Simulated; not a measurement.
Single points with PBE, PAW, spin-restricted, at the geometries given.

Problem. Which of them gave these results: gap on the mesh 3.78 eV, pressure -0.3 GPa, largest force 0.81 eV/Å, largest positive Bader charge +1.97 e?
A.
YSi2Os2 (420 eV, 9×9×9 mesh on the cell that ran, as a rule the primitive one, fermi-dirac 0.1 eV)
```
Y Os Si
1.0
     0.00000    4.20113    0.00000
     4.20113    0.00000    0.00000
     2.10056    2.10056   -4.92241
Y Os Si
1 2 2
Direct
  0.00000 0.00000 0.00000
  0.75000 0.25000 0.50000
  0.25000 0.75000 0.50000
  0.37500 0.37500 0.25000
  0.62500 0.62500 0.75000
```
B.
NaScO2 (420 eV, 10×10×10 mesh on the cell that ran, as a rule the primitive one, gaussian 0.197 eV)
```cif
data_structure
_symmetry_space_group_name_H-M 'R-3m:H'
_symmetry_Int_Tables_number 166
_cell_length_a 3.1631
_cell_length_b 3.1631
_cell_length_c 16.2552
_cell_angle_alpha 90.000
_cell_angle_beta 90.000
_cell_angle_gamma 120.000
_cell_volume 140.85
loop_
_atom_site_label
_atom_site_type_symbol
_atom_site_symmetry_multiplicity
_atom_site_Wyckoff_symbol
_atom_site_fract_x
_atom_site_fract_y
_atom_site_fract_z
_atom_site_occupancy
Na1 Na 3 b 0.33333 0.66667 0.16667 1
Sc1 Sc 3 a 0.00000 0.00000 0.00000 1
O1 O 6 c 0.00000 0.00000 0.26200 1
```
C.
CaIrO3 (420 eV, 9×9×4 mesh on the cell that ran, as a rule the primitive one, fermi-dirac 0.0896 eV)
```
Ca Ir O
1.0
     3.16193    0.00000    0.00000
     1.58096   -4.98192    0.00000
     0.00000    0.00000   -7.35835
Ca Ir O
2 2 6
Direct
  0.25035 0.49930 0.75000
  0.74965 0.50070 0.25000
  0.00000 0.00000 0.00000
  0.00000 0.00000 0.50000
  0.92505 0.14990 0.75000
  0.07495 0.85010 0.25000
  0.62719 0.74562 0.94964
  0.37281 0.25438 0.44964
  0.37281 0.25438 0.05036
  0.62719 0.74562 0.55036
```

Solution. B. The others gave YSi2Os2: no gap, -6.0 GPa; CaIrO3: no gap, -0.2 GPa.

Origins: YSi2Os2, a database entry at a rescaled volume; CaIrO3, a database entry at a rescaled volume; NaScO2, a database entry at a rescaled volume. Caveats for one or more cells: many states at the Fermi level without spin polarisation, so a magnetic state may lie lower; correlation that this level lacks may open a gap in such a compound; wide smearing.

Timing: 3 timed runs behind this (inputs of 4 to 10 atoms) took 29 s to 1.8 min of wall time each, on one thread (processor not recorded). The program was a development build.
